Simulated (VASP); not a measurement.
MgO2:

```
Mg O
1.0
     4.82861    0.00000    0.00000
     0.00000    4.82861    0.00000
     0.00000    0.00000    4.82861
Mg O
4 8
Direct
  0.00000 0.00000 0.00000
  0.50000 0.00000 0.50000
  0.50000 0.50000 0.00000
  0.00000 0.50000 0.50000
  0.58942 0.91058 0.08942
  0.91058 0.08942 0.58942
  0.08942 0.58942 0.91058
  0.41058 0.41058 0.41058
  0.58942 0.58942 0.58942
  0.91058 0.41058 0.08942
  0.08942 0.91058 0.41058
  0.41058 0.08942 0.91058
```

The cell is a database's computed one.

Base run:

```yaml
Program: VASP 6.6.1
Functional: PBE
Potentials_or_basis: VASP PAW PBE potentials, release 64 (Mg, O_h)
Cutoff: 900 eV
k_mesh: 6 × 6 × 6
Occupations: fermi-dirac, width 0.05 eV
Spin: no spin polarisation
```

Its results: band gap on the k mesh 3.98 eV, indirect (least direct gap 4.10 eV); pressure 4.3 GPa; largest force 0.049 eV/Å.

Question: The run is repeated on the same cell with these changes: potentials or basis from VASP PAW PBE potentials, release 64 (Mg, O_h) to VASP PAW PBE potentials, release 54 (Mg, O); cutoff from 900 eV to 500 eV. What comes out?

Answer: Band gap on the k mesh 3.95 eV, indirect (least direct gap 4.08 eV); pressure 5.2 GPa; largest force 0.086 eV/Å.

Caveats: the cutoff is under 1.25 times the usual one of these potentials, so pressure, stress and relaxed cells hold a basis-set (Pulay) error (some runs).

Run times: of two timed runs behind this (PBE band structure; inputs of 12 atoms), the shorter took 2.3 min of wall time and the longer 8.3 min, on one MPI rank of Intel Xeon Platinum 8488C (Sapphire Rapids). Launch command: `mpirun -np 1 vasp_std > vasp.out`. The hosts were shared, so the times are rough.
